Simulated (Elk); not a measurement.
Crystal: CsH.

```
Cs H
1.0
     0.00000    3.18800    3.18800
     3.18800    0.00000    3.18800
     3.18800    3.18800    0.00000
Cs H
1 1
Direct
  0.00000 0.00000 0.00000
  0.50000 0.50000 0.50000
```

Base run:

- Program: Elk 11.2.3 (patched build)
- Functional: PBEsol
- Potentials or basis: APW+lo
- rgkmax: 8
- k mesh: 7 × 7 × 7
- Occupations: fermi-dirac, width 0.05 eV
- Spin: no spin polarisation

Its results: band gap on the k mesh 2.41 eV, direct.

Task: The run is repeated on the same cell with these changes: functional from PBEsol to TB-mBJ. What comes out?

Result: Band gap on the k mesh 4.53 eV, direct.

Caveats: spin-orbit coupling is left out, which moves the levels of the heavy elements; the mesh misses the band edges, which the band path finds closer together; this is a model potential without an energy functional, so only levels have meaning (some runs).

Wall-clock times with 2 atoms in the input: PBEsol band structure, 13 s; TB-mBJ band structure, 65 s. They ran on 4 threads of Arm Neoverse V1. Launch command: `OMP_NUM_THREADS=4 elk`. This isn't a like-for-like benchmark. The hosts were shared with other jobs.
